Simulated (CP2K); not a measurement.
Runs of CP2K 2026.2 on MgBr2. Symmetry: P-3m1, No. 164, trigonal system. Conventional cell: a = 3.810 Å, b = 3.810 Å, c = 6.260 Å, α = 90.00°, β = 90.00°, γ = 120.00°. Br (site symmetry 3m) has 3 Mg at 2.70 Å as nearest neighbours. Mg (site symmetry -3m) has 6 Br at 2.70 Å as nearest neighbours. 

```csv
level,potentials or basis,smearing,EPS_DEFAULT,NGRIDS,points a segment of the path (NPOINTS),bands added on the path,gap on the mesh (eV),pressure (GPa),largest force (eV/Å)
r2SCAN,"POTENTIAL_UZH Br GTH-SCAN-q7, Mg GTH-SCAN-q10; TZVP-MOLOPT-SCAN-GTH basis",fermi-dirac 0.01 eV,1.0E-9,5,10,6,(b),0.1,0.26
PBE,"POTENTIAL_UZH Br GTH-PBE-q7, Mg GTH-PBE-q10; TZVP-MOLOPT-PBE-GTH basis",fermi-dirac 0.0259 eV,1.0E-9,5,6,4,4.12,1.7,0.10
TB-mBJ,"POTENTIAL_UZH Br GTH-PBE-q7, Mg GTH-PBE-q10; TZVP-MOLOPT-PBE-GTH basis",fermi-dirac 0.1 eV,1.0E-9,5,8,6,4.63,-,-
LDA,"GTH_POTENTIALS Br GTH-PADE-q7, Mg GTH-PADE-q10; TZVP-MOLOPT-PBE-GTH basis",fermi-dirac 0.05 eV,1.0E-10,4,8,4,(c),(a),0.27
PBEsol,"POTENTIAL_UZH Br GTH-PBE-q7, Mg GTH-PBE-q10; TZVP-MOLOPT-PBE-GTH basis",fermi-dirac 0.0259 eV,1.0E-9,4,6,2,3.94,0.3,0.09
```

Alike in all rows: task band structure; no spin polarisation; cell as given; k mesh 8 × 8 × 5.

**Question.** Fill in the values left out.

**Answer.** (a) -1.6; (b) 4.94; (c) 3.83.

Caveats: the cell's inner coordinates are idealised or old, which leaves forces on the atoms; the basis of atomic orbitals isn't converged, which shifts pressures, moduli and gaps; this functional lacks dispersion, which binds the layers, so the pressure and a relaxed spacing across them are unreliable (some runs); the potentials were made for another functional, which shifts forces and pressure (some runs); this is a model potential without an energy functional, so only levels have meaning (some runs).

A k mesh can miss the band edges, and the runs leave out spin-orbit coupling on Br.

Wall time of the runs with 3 atoms in the input: LDA band structure, 43 s; PBE band structure, 49 s; r2SCAN band structure, 68 s; PBEsol band structure, 72 s; TB-mBJ band structure, 2.2 min. They ran on one thread of Arm Neoverse N1. Launch command: `OMP_NUM_THREADS=1 cp2k.psmp -i mgbr2_bands.inp -o mgbr2_bands.out`. Each time covers all that its run computed. The hosts were shared with other jobs, which can slow a run.
